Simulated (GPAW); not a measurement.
This GPAW 26.7.0 run on MgSe needs a look.

run.py

```python
from ase.dft.bandgap import bandgap
from ase.io import read, write
from ase.units import GPa
from gpaw import GPAW, PW

atoms = read('POSCAR')

calc = GPAW(mode=PW(800),
            xc='PBE',
            kpts=(8, 8),
            occupations={'name': 'fermi-dirac', 'width': 0.05},
            nbands=16,
            convergence={'density': 1e-05, 'forces': 0.0001},
            maxiter=75,
            txt='gpaw.txt')
atoms.calc = calc
energy = atoms.get_potential_energy()
forces = atoms.get_forces()
stress = atoms.get_stress()
calc.write('gs.gpw')
write('result.traj', atoms)
print(f'Energy: {energy:.6f} eV')
print('Forces (eV/A):')
print(forces.round(4))
print('Stress (GPa):', (stress / GPa).round(3))
print('Fermi level:', round(calc.get_fermi_level(), 4), 'eV')
print(f'Gap: {bandgap(calc)[0]:.4f} eV, direct: {bandgap(calc, direct=True)[0]:.4f} eV')
```

The input POSCAR:

```
MgSe
1.0
    0.0000000000      2.9689276942      2.9689276942
    2.9689276942      0.0000000000      2.9689276942
    2.9689276942      2.9689276942      0.0000000000
Se Mg
1 1
Direct
    0.7500000000      0.7500000000      0.7500000000
    0.0000000000      0.0000000000      0.0000000000
```

Potentials or basis: GPAW PAW data sets (gpaw-data 1.2.1), pw.

Run with:

```sh
$ OMP_NUM_THREADS=1 python run.py
```

gpaw.txt:

```text
__  _  _
 | _ |_)|_||  |
 |__||  | ||/\| - 26.7.0

Input parameters:
  mode=PW(ecut=800.0),
  convergence={'density': 1e-05, 'forces': 0.0001},
  kpts=MonkhorstPack(size=array([8, 8])),
  maxiter=75,
  nbands=16,
  occupations=Occupations(name='fermi-dirac', width=0.05),
  xc=XC(name='PBE')
```

On the terminal:

```text
ValueError: axes don't match array
```

Question: Diagnose the run.

Answer: The program refused the input. The input holds a flaw that was put in on purpose: k mesh with two numbers (kpts = [8, 8]).

The PBE single point behind this (2 atoms in its input) lasted 0.68 s of wall time on one thread of Arm Neoverse V2. The host was shared with other jobs, which can slow a run.
